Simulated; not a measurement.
SnSb, space group Fm-3m, the levels without and with spin-orbit coupling

Run with the program's Python interface.

`snsb.cif`
```cif
data_SnSb
_cell_length_a 4.334565
_cell_length_b 4.334565
_cell_length_c 4.334565
_cell_angle_alpha 60.00000
_cell_angle_beta 60.00000
_cell_angle_gamma 60.00000
_symmetry_space_group_name_H-M 'P 1'
_symmetry_Int_Tables_number 1
loop_
_symmetry_equiv_pos_as_xyz
'x, y, z'
loop_
_atom_site_label
_atom_site_type_symbol
_atom_site_fract_x
_atom_site_fract_y
_atom_site_fract_z
Sn1 Sn    0.000000    0.000000    0.000000
Sb2 Sb    0.500000    0.500000    0.500000
```

`run_soc.py`
```python
# -*- coding: utf-8 -*-
"""Levels of SnSb without and with spin-orbit coupling."""

import dft as az
from ase.io import read


def main():
    atoms = read("snsb.cif")
    cell = az.Crystal.from_ase(atoms)

    calc = (
        cell.calculation()
        .functional("pbesol")
        .basis(18 * az.Ha)
        .kpoints(mesh=(9, 9, 9))
        .occupations(az.OccupationsMethod.METHFESSEL_PAXTON)
        .band_table()
    )
    for label, variant in (("scalar-relativistic", calc), ("spin-orbit", calc.spin(soc=True))):
        r = variant.run(threads=1).report
        zero = r["band_edges_ev"][0] if r.get("band_edges_ev") else r["fermi_energy_ev"]
        near = [round(e - zero, 3) for e in r["eigenvalues_ev"][0] if abs(e - zero) < 3]
        print(label)
        print("  band edges (eV):", [round(e, 3) for e in r.get("band_edges_ev") or []] or "none reported")
        print("  levels at k =", r["kpoints_frac"][0], "within 3 eV of the zero:", near)


if __name__ == "__main__":
    main()
```

`python run_soc.py` gives:
```text
scalar-relativistic
  band edges (eV): none reported
  levels at k = [0.0, 0.0, 0.0] within 3 eV of the zero: [-2.419, -0.755, -0.755, -0.755]
spin-orbit
  band edges (eV): none reported
  levels at k = [0.0, 0.0, 0.0] within 3 eV of the zero: [-2.404, -2.404, -1.278, -1.278, -0.512, -0.512, -0.512, -0.512]
```

Reading the output:
- The computed bands are complete only to about 4.6 eV above the Fermi level.
- The starting cell is as deposited in a crystallographic database; the results hold for this polymorph, which needn't be the stable one.
- Gaps and levels are Kohn-Sham values on a finite set of k-points.
- With spin-orbit coupling each level holds one electron and, with inversion or at time-reversal points, comes in pairs; a window in energy can cut a split set.
- It ran for 15 s on 1 thread of Arm Neoverse V2 (shared host), peak memory 0.69 GiB.
